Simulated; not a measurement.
# LuGa5Co: properties at the relaxed cell

An exercise on one series of results from a longer session: the logs are not shown, and one member is left open.

Program: an electronic-structure code. Level of theory: DFT PBE, scalar-relativistic, plane waves, PAW. These are calculated values, not measurements.

## The system as given

The structure is tetragonal, space group P4/mmm (No. 123). Conventional cell: a = 4.192 Å, b = 4.192 Å, c = 6.750 Å, α = 90.00°, β = 90.00°, γ = 90.00°. Lu (site symmetry 4/mmm) has 12 Ga at 2.95 to 2.96 Å and 2 Co at 3.38 Å as nearest neighbours. Around Ga (site symmetry 2mm) lie 2 Co at 2.46 Å and 1 Ga at 2.59 Å. Around Ga (site symmetry 4/mmm) lie 8 Ga at 2.95 Å and 4 Lu at 2.96 Å. Around Co (site symmetry 4/mmm) lie 8 Ga at 2.46 Å.

As a file:

```
CELL_PARAMETERS angstrom
4.19208 0.00000 0.00000
0.00000 4.19208 0.00000
0.00000 0.00000 6.75014
ATOMIC_POSITIONS crystal
Lu 0.00000 0.00000 0.00000
Ga 0.00000 0.50000 0.30804
Ga 0.00000 0.50000 0.69196
Ga 0.50000 0.00000 0.30804
Ga 0.50000 0.00000 0.69196
Ga 0.50000 0.50000 0.00000
Co 0.00000 0.00000 0.50000
```

It goes back to an entry of the Materials Project.

This cell was relaxed beforehand with the same method: volume 16.95 Å³/atom, gap on the mesh none (metal).

Set-up of the first run:

input.yaml

```yaml
crystal:
  lattice:
    - [4.1920793269, 0.0, 0.0]
    - [0.0, 4.1920793269, 0.0]
    - [0.0, 0.0, 6.7501424182]
  atoms:
    - { symbol: Lu, position: [0.0, 0.0, 0.0] }
    - { symbol: Ga, position: [0.0, 0.5, 0.3080359577] }
    - { symbol: Ga, position: [0.0, 0.5, 0.6919640423] }
    - { symbol: Ga, position: [0.5, 0.0, 0.3080359577] }
    - { symbol: Ga, position: [0.5, 0.0, 0.6919640423] }
    - { symbol: Ga, position: [0.5, 0.5, 0.0] }
    - { symbol: Co, position: [0.0, 0.0, 0.5] }
basis:
  ecutwfc: 420
kpoints:
  mp_grid: { grid: [8, 8, 6] }
hamiltonian:
  xc: pbesol
scf:
  occupations: { method: gaussian, width: 0.1 }
output:
  forces: true
  stress: true
  eigenvalues: true
relax:
  adjacent_minimum: "off"
  f_tol: 0.005
  max_steps: 50
  cell: { stress_tol: 0.05 }
```

Launch:

```sh
> dft run input.yaml --threads 2 --pin off --max-ram 5120MiB --backend cpu --events-out ev --progress --plain --runs-dir out
```

Steps of the session up to this table: Relaxing with PBEsol; Relaxing with PBE+D3(BJ); The cell under LDA; Relaxing with r2SCAN.

One of the session's tables, all rows but one given; the rest of the session is left out.

It belongs to the step «Relaxed cells side by side». 

| functional | a (Å) | b (Å) | c (Å) | volume (Å³/atom) |
| --- | --- | --- | --- | --- |
| PBE | 4.192 | 4.192 | 6.750 | 16.95 |
| PBEsol | 4.119 | 4.119 | 6.641 | 16.10 |
| PBE+D3(BJ) | 4.134 | 4.134 | 6.666 | 16.28 |
| LDA | ? | ? | ? | ? |
| r2SCAN | 4.142 | 4.142 | 6.665 | 16.33 |

Q: Estimate the row for LDA from the others.

As computed: a (Å): 4.070; b (Å): 4.070; c (Å): 6.565; volume (Å³/atom): 15.53. In the column «a (Å)» it is the lowest.

The final runs have no spin polarisation, so no magnetic state was tried and one may lie lower.

Wall time of the runs with 7 atoms in the input, where recorded: PBE cell relaxation, 2.8 min; PBE+D3(BJ) cell relaxation, 3.4 min; PBEsol cell relaxation, 4 min; LDA cell relaxation, 4.3 min; r2SCAN cell relaxation, 7.1 min. They ran on 2 threads of AMD EPYC (Zen 3). Each time covers all that its run computed. The hosts were shared, so the times are rough. The program was a development build.
